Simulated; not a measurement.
## Relaxation of YSb

These are results of DFT PBEsol, scalar-relativistic, plane waves, PAW, not measurements. Settings: 420 eV cutoff, 12×12×10 k-mesh, Gaussian smearing of 0.10 eV, no spin polarisation.

What was changed: biaxial strain in the a-b plane, c and atoms relaxed: +2.0 %.

Command:

```bash
dft run input.yaml --threads 1 --pin off --max-ram 2560MiB --backend cpu --events-out ev --progress --plain --runs-dir out
```

Input:

```yaml
crystal:
  lattice:
    - [3.1196837012, 3.1196837012, 0.0]
    - [-3.1196837012, 3.1196837012, 0.0]
    - [0.0, 0.0, 6.0436225428]
  atoms:
    - { symbol: "Y", position: [0.5, 0.5, 0.0] }
    - { symbol: "Y", position: [0.0, 0.0, 0.5] }
    - { symbol: Sb, position: [0.0, 0.0, 0.0] }
    - { symbol: Sb, position: [0.5, 0.5, 0.5] }
basis:
  ecutwfc: 420
kpoints:
  mp_grid: { grid: [12, 12, 10] }
hamiltonian:
  xc: pbesol
scf:
  occupations: { method: gaussian, width: 0.1 }
output:
  forces: true
  stress: true
  eigenvalues: true
relax:
  adjacent_minimum: "off"
  f_tol: 0.008
  max_steps: 40
  cell: { stress_tol: 0.015, fix: [a, b, gamma] }
```

F is the free energy. Steps run on the plane waves of an earlier cell, but the last one, and at times one on the way, on a freshly chosen basis, so a repeated geometry can differ a little in energy. The held parts of the cell keep their stress, so P needn't end at zero.

Steps:

| step | F − F(1) (eV) | largest force component (eV/Å) | V (Å³/atom) | P (GPa) |
| --- | --- | --- | --- | --- |
| 1 | 0.0000 | 0.000 | 29.410 | -1.55 |
| 2 | -0.0021 | 0.000 | 29.794 | -2.40 |
| 3 | -0.0037 | 0.000 | 29.648 | -2.09 |
| 4 | -0.0037 | 0.000 | 29.640 | -2.07 |
| 5 | -0.0038 | 0.000 | 29.640 | -2.07 |

Relaxed structure:

```xyz
4
Lattice="3.1197 3.1197 0.0000 -3.1197 3.1197 0.0000 0.0000 0.0000 6.0911" Properties=species:S:1:pos:R:3 pbc="T T T"
Y     0.0000    3.1197    0.0000
Y     0.0000    0.0000    3.0455
Sb    0.0000    0.0000    0.0000
Sb    0.0000    3.1197    3.0455
```

Symmetry: I4/mmm, No. 139, tetragonal system. Conventional cell: a = 4.412 Å, b = 4.412 Å, c = 6.091 Å, α = 90.00°, β = 90.00°, γ = 90.00°. Around Y (site symmetry 4/mmm) lie 6 Sb at 3.05 to 3.12 Å. Sb (site symmetry 4/mmm) has 6 Y at 3.05 to 3.12 Å as nearest neighbours.

The run converged. It took 2.9 min on 1 thread of Arm Neoverse V2 (shared host), peak memory 0.71 GiB.